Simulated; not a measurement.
Input and command of a plane-wave DFT calculation:

```yaml
crystal:
  lattice:
    - [4.2361165246, 0.0, 0.0529514566]
    - [0.0, 4.2361165246, 0.0]
    - [0.0336309764, 0.0, 2.6904781099]
  atoms:
    - { symbol: Si, position: [0.5, 0.5, 0.5] }
    - { symbol: Si, position: [0.0, 0.0, 0.0] }
    - { symbol: O, position: [0.6930152168, 0.6930152168, 0.0] }
    - { symbol: O, position: [0.1930152168, 0.8069847832, 0.5] }
    - { symbol: O, position: [0.3069847832, 0.3069847832, 0.0] }
    - { symbol: O, position: [0.8069847832, 0.1930152168, 0.5] }
basis:
  ecutwfc: 420
kpoints:
  mp_grid: { grid: [6, 6, 8] }
hamiltonian:
  xc: pbe
scf:
  occupations: { method: gaussian, width: 0.05 }
output:
  forces: true
  stress: true
  eigenvalues: true
```

```bash
dft run input.yaml --threads 1 --pin off --max-ram 2560MiB --backend cpu --events-out ev --progress --plain --runs-dir out
```

Processor: AMD EPYC 7571, 1 thread, on a host shared with other jobs.

Task: How long does it run, and how much memory does it take?

Result: About 16 s on 1 thread of AMD EPYC 7571 (shared host), peak memory 0.41 GiB. It solves 22 bands at 104 k points (the mesh reduced by the symmetry that the task leaves, which can be less than the crystal's) with about 949 plane waves, in 6 SCF iterations.
